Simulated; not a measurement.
# SnSb: relaxation and properties

The task here is to estimate one member of a computed series from the others.

Program: an electronic-structure code. Level of theory: DFT PBE, scalar-relativistic, plane waves, PAW. These are calculated values, not measurements.

### The system as given

Symmetry: Fm-3m, No. 225, cubic system. Conventional cell: a = 6.130 Å, b = 6.130 Å, c = 6.130 Å, α = 90.00°, β = 90.00°, γ = 90.00°. Around Sn (site symmetry m-3m) lie 6 Sb at 3.06 Å. Sb (site symmetry m-3m) is surrounded by 6 Sn at 3.06 Å.

As a file:

```cif
data_structure
_symmetry_space_group_name_H-M 'P 1'
_symmetry_Int_Tables_number 1
_cell_length_a 4.3346
_cell_length_b 4.3346
_cell_length_c 4.3346
_cell_angle_alpha 60.000
_cell_angle_beta 60.000
_cell_angle_gamma 60.000
_cell_volume 57.59
loop_
_atom_site_label
_atom_site_type_symbol
_atom_site_fract_x
_atom_site_fract_y
_atom_site_fract_z
_atom_site_occupancy
Sn1 Sn 0.00000 0.00000 0.00000 1
Sb1 Sb 0.50000 0.50000 0.50000 1
```

The structure comes from the Crystallography Open Database.

Set-up of the first run:

(A quick probe on a coarse mesh, which set the mesh and smearing, is not shown.)

input.yaml reads:

```yaml
crystal:
  lattice:
    - [0.0, 3.065, 3.065]
    - [3.065, 0.0, 3.065]
    - [3.065, 3.065, 0.0]
  atoms:
    - { symbol: Sn, position: [0.0, 0.0, 0.0] }
    - { symbol: Sb, position: [0.5, 0.5, 0.5] }
basis:
  ecutwfc: 420
kpoints:
  mp_grid: { grid: [12, 12, 12] }
hamiltonian:
  xc: pbe
scf:
  occupations: { method: gaussian, width: 0.1 }
output:
  forces: true
  stress: true
  eigenvalues: true
relax:
  adjacent_minimum: "off"
  f_tol: 0.005
  max_steps: 80
  cell: { stress_tol: 0.05 }
```

Launch:

```bash
$ dft run input.yaml --threads 1 --pin off --max-ram 2560MiB --backend cpu --events-out ev --progress --plain --runs-dir out
```

Steps of the session up to this table: The relaxation; Bands, states and charges; Back to the database's cell; Point at V/V0 = 0.97; The cell scaled to 1.03 of its volume; Point at V/V0 = 0.94; Point at V/V0 = 1.06; Volume × 0.91; Point at V/V0 = 1.10; The cell scaled to 0.88 of its volume.

One table of the session follows, with a row left open; its other results are not shown here.

It belongs to the step «Energy against volume». 

| volume (Å³/atom) | energy above the lowest point (meV/atom) | pressure (GPa) |
| --- | --- | --- |
| 26.094 | 85.8 | 8.86 |
| 26.983 | 44.8 | 6.01 |
| 27.873 | 18.4 | 3.62 |
| 28.762 | 4.1 | 1.62 |
| 29.652 | 0.0 | -0.05 |
| 30.541 | 4.4 | -1.44 |
| 31.431 | ? | ? |
| 32.617 | 40.0 | -3.85 |

**Question.** Estimate the row for volume (Å³/atom) = 31.431.

Worked estimate for «energy above the lowest point (meV/atom)». A straight line through the neighbours (30.541, 4.4) and (32.617, 40.0) gives 4.4 + (40.0 − 4.4) × (31.431 − 30.541) / (32.617 − 30.541) = 19.7; a parabola fitted to 3 rows on both sides gives 15.3.

The run gave: energy above the lowest point (meV/atom): 15.9; pressure (GPa): -2.60. In «energy above the lowest point (meV/atom)» the line misses by +3.8 and the parabola by -0.6.

Wall time of the runs with 2 atoms in the input, where recorded: PBE single point (10 runs), 1.1 to 22 s each; PBE cell relaxation, 17 s. They ran on one thread of Intel Xeon Platinum 8488C (Sapphire Rapids), where recorded. The times give a sense of scale, and aren't a controlled comparison. Some hosts were shared, and the program was a development build.
